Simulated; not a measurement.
# F interstitial in Te2Mo

These are results of DFT PBE+D3(BJ), scalar-relativistic, plane waves, PAW, not measurements. Settings: 420 eV cutoff, 2×2×2 k-mesh, shifted by half a step, Gaussian smearing of 0.01 eV, collinear spin in charge 0 alone.

Host crystal, relaxed:

```
CELL_PARAMETERS angstrom
3.49523 0.00000 0.00000
-1.74762 3.02696 0.00000
0.00000 0.00000 7.62440
ATOMIC_POSITIONS crystal
Te 0.33333 0.66667 0.76142
Te 0.33333 0.66667 0.23858
Mo 0.00000 0.00000 0.00000
```

Supercell of 36 atoms, rows in host cell vectors: 0 2 -1; 2 0 -1; -2 -2 -1. Atoms relax at the host's cell from a start displaced at random by 0.06 Å near the defect, so other minima may exist. The cell is small, so energies carry finite-size errors of tenths of an eV. The host's Kohn–Sham gap is 0.87 eV.

Spin-orbit coupling is left out, which matters for the bands and energies of heavy elements.

Defect: F interstitial at (0.625, 0.312, 0.125) of the host cell, charge 0.

Problem. Give the relaxed supercell.

Solution.
```xyz
37
Lattice="-3.4952 6.0539 -7.6244 6.9905 0.0000 -7.6244 -3.4952 -6.0539 -7.6244" Properties=species:S:1:pos:R:3 pbc="T T T"
Te    5.2074   -1.0312   -9.4775
Te   -3.5116    2.0039   -9.4240
Te    3.4772    2.0135   -9.4269
Te    1.7512   -0.9926   -9.4261
Te   -1.7498    4.9555   -9.4237
Te    0.0105    2.0056   -9.4284
Te   -3.5732   -3.9904   -9.4239
Te    0.0181    2.0124  -17.0481
Te    1.7412   -0.9892  -17.0499
Te    0.0760   -3.9920   -9.4259
Te   -1.7122   -1.0283  -17.1002
Te   -1.7510   -0.9674   -9.4756
Te   -1.7470   -0.9626   -5.7275
Te   -3.4136    2.0643  -13.3978
Te    3.4807    2.0046  -13.4049
Te    1.7409   -0.9914  -13.4032
Te    1.7515   -0.9895   -5.7840
Te    0.0167    2.0136  -13.4051
Te    0.0130    2.0040   -5.7819
Te    3.4115   -3.9873  -13.3992
Te   -5.2452   -1.1051  -13.3988
Te   -0.0208   -4.0417  -13.4082
Te    1.7064    5.0240  -13.3505
Te   -1.7106   -1.0338  -13.3516
Mo   -0.0196   -0.0066   -7.6055
Mo    1.8078   -2.9926   -7.6033
Mo   -1.7492    2.9539   -7.6032
Mo   -3.4806   -0.0090   -7.6013
Mo    3.5116   -0.0124   -7.6056
Mo    1.7442    3.0477  -15.2257
Mo    1.7471    3.0458   -7.6056
Mo   -1.7475   -2.8682   -7.5986
Mo   -3.3594   -0.0801  -15.2229
Mo    1.6835   -2.9895  -15.2278
Mo   -0.1401   -0.0795    0.0258
Mo   -0.0166   -0.0121  -15.2255
F    -5.2443    1.0085  -15.2158
```
Around the defect: 3 Mo at 2.18 Å, 6 Te at 2.79 Å. The run ended with a moment of 1.00 μB, which may not be the ground spin state.

This form isn't the usual stable structure of the compound.

Wall-clock times, where recorded: PBE+D3(BJ) single point (36 atoms), 38 s; PBE+D3(BJ) relaxation (2 runs, 37 atoms), 4.9 to 26 min each. They ran on 4 threads of Arm Neoverse V2. Launch command: `dft run input.yaml --threads 4 --pin off --max-ram 10240MiB --backend cpu --events-out ev --progress --plain --runs-dir out`. Each time covers all that its run computed. The machines were shared, so the times are rough. The program was a development build.
